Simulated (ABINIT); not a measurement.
The system is HfS2.

```
Hf S
1.0
     3.63966    0.00000    0.00000
    -1.81983    3.15204    0.00000
     0.00000    0.00000    6.05556
Hf S
1 2
Direct
  0.00000 0.00000 0.00000
  0.33333 0.66667 0.23605
  0.66667 0.33333 0.76395
```

The cell is a database's computed one.

Base run:

* Program: ABINIT 10.8.3 (patched build)
* Functional: LDA
* Potentials or basis: PseudoDojo NC SR LDA v0.4.1 standard
* Cutoff: 680 eV
* k mesh: 6 × 6 × 4
* Occupations: fermi-dirac, width 0.05 eV
* Spin: no spin polarisation

Its results: band gap on the k mesh 1.07 eV, indirect (least direct gap 1.84 eV); largest force 0.311 eV/Å.

Problem. The run is repeated on the same cell with these changes: functional from LDA to PBEsol; potentials or basis from PseudoDojo NC SR LDA v0.4.1 standard to PseudoDojo NC SR PBEsol v0.4.1 standard. What comes out?

Solution. Band gap on the k mesh 1.14 eV, indirect (least direct gap 1.92 eV); largest force 0.050 eV/Å.

Caveats: spin-orbit coupling is left out, which moves the levels of the heavy elements.

A k mesh can miss the band edges.

Wall times with 3 atoms in the input: PBEsol single point, 39 s; LDA single point, 40 s. They ran on one thread of Arm Neoverse V1. Launch command: `abinit run.abi > log 2>&1`. The times give a sense of scale, and aren't a controlled comparison. The hosts were shared with other jobs.
